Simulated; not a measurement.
The polar optical mode of BP at 8 GPa, worked through

Method: DFT PBEsol, scalar-relativistic, plane waves, PAW. Settings: 420 eV plane-wave cutoff, Γ-centred 10×10×10 mesh, fixed occupations. No spin polarisation. Phonons by linear response, acoustic sum rule imposed.

The cell, relaxed at 8 GPa:
Space group F-43m (No. 216). a = 4.455 Å, b = 4.455 Å, c = 4.455 Å, α = 90.00°, β = 90.00°, γ = 90.00°
```csv
atom,site,symmetry,x,y,z
B,4a,-43m,0.0000,0.0000,0.0000
P,4c,-43m,0.2500,0.2500,0.2500
```

 The run warned that the force constants aren't converged on this k mesh, so the frequencies and all that is formed from them are rough.

Linear response gives ν_TO = 847.2 cm⁻¹, Born charges ±0.706 e (positive on P) and ε∞ = 9.289. The primitive cell holds 22.106 Å³, and the masses are 10.810 and 30.974 amu.

Question: Find ν_LO and the static dielectric constant.

Answer: The long-wave field adds a restoring force: ω_LO² − ω_TO² = Z*²e²/(ε_vac ε∞ μV). In these units ν_LO² − ν_TO² = 4.92064×10⁷ Z*²/(μ V ε∞) cm⁻², with μ = m₁m₂/(m₁ + m₂) = 8.013 amu: 14892 cm⁻². So ν_LO = √(847.2² + 14892) = 856.0 cm⁻¹, and the run gives 856.0. Lyddane–Sachs–Teller then gives ε0 = ε∞ (ν_LO/ν_TO)² = 9.48, against 9.48 in the run (it forms both from the same three quantities, so the match checks the arithmetic only). Between ν_TO and ν_LO the dielectric function is negative and an undamped crystal reflects fully: a reststrahlen band from 11.7 to 11.8 μm.

Question: What do the Clausius–Mossotti polarisability and the Szigeti charge come to?

Answer: With the Lorentz local field, α = (3V/4π)(ε∞ − 1)/(ε∞ + 2) = 3.88 Å³ for the pair, and e_S = 3Z*/(ε∞ + 2) = 0.19 e. The Born charge includes the electrons' response to the dipole's own local field, and e_S takes that enhancement out. The Lorentz field assumes point-like polarisable ions, a poor picture once ε∞ is this large, since the electron clouds then overlap or are shared, so both numbers are formal here.

Question: How strongly does a slow electron couple to the LO mode?

Answer: For one isotropic parabolic band, Fröhlich's constant is α_F = (1/ε∞ − 1/ε0) √(m* Ry/ħω_LO), with Ry = 13.606 eV, ħω_LO = 106.1 meV and m* in free-electron masses: α_F = 0.0022 × 11.32 × √m* = 0.02 √m*. The band mass isn't part of this run; for m* = 0.1, 0.3 and 1 it gives 0.01, 0.01, 0.02. In weak coupling the polaron lies α_F ħω_LO below the band edge (1 meV at m* = 0.3) with a mass m*(1 + α_F/6); past α_F of about 5 or 6 that expansion fails. A semilocal functional's ε∞ tends to be too large, which taken alone lowers α_F.

Cost: 1 run of about 0.3 core-minutes, on AMD EPYC 7R43 (Zen 3) (shared hosts).

BP responds here as a nearly covalent crystal: the lattice adds very little to the electronic screening, and the LO and TO modes lie close together. The high mode frequency comes from stiff, short sp³ bonds and the light boron atom, not from ionic forces. The splitting stays small because the dynamical charge is modest and the valence electrons screen its long-range field strongly. This conclusion is sturdier than the frequencies themselves, since the difference of their squares depends on charge, screening, volume and mass, not on the short-range force constants.

The positive Born charge on P reverses the polarity expected from the usual electronegativities. It measures the polarisation produced by moving an atom, not a static ionic charge. The sign probably reflects boron's compact 2p shell, which has no p core beneath it and draws bonding charge towards boron.

The weak Fröhlich coupling makes a large polar mass enhancement unlikely for ordinary band masses, but it doesn't imply high mobility, because deformation-potential scattering by acoustic and optical phonons remains.
